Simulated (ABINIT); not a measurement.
The system is TiAu.

```
CELL_PARAMETERS angstrom
2.98648 0.00000 0.00000
-1.49324 2.58636 0.00000
0.00000 0.00000 4.55402
ATOMIC_POSITIONS crystal
Au 0.33333 0.66667 0.50000
Ti 0.00000 0.00000 0.00000
```

Measurements of this composition are mostly on another form, of space group No. 51.

Base run:

```yaml
Program: ABINIT 10.8.3 (patched build)
Functional: BLYP
Potentials_or_basis: JTH PAW PBE v2.0
Cutoff: 653 eV
k_mesh: 10 × 10 × 6
Occupations: fermi-dirac, width 0.05 eV
Spin: no spin polarisation
```

Its results: band gap on the k mesh none (metal or under the smearing width); pressure 5.7 GPa.

Problem. After a change of settings the same cell gave: band gap on the k mesh none (metal or under the smearing width); pressure 1.5 GPa. Which change was it?
A. functional from BLYP to revPBE
B. functional from BLYP to RPBE
C. functional from BLYP to SCAN
D. functional from BLYP to LDA

Solution. A.

Caveats: the PAW data sets were made with another functional, which shifts forces and pressure a little.

The runs don't all hold the same shells in valence.

Runs at the PBE level aren't shown here.

Cost: 11 timed runs behind this (inputs of 2 atoms) took 80 s to 3.6 min of wall time each (median 90 s), on one thread of Arm Neoverse V1 or Arm Neoverse V2. For example: revPBE single point, 80 s; SCAN single point, 3.6 min. The times give a sense of scale, and aren't a controlled comparison. The hosts were shared with other jobs.
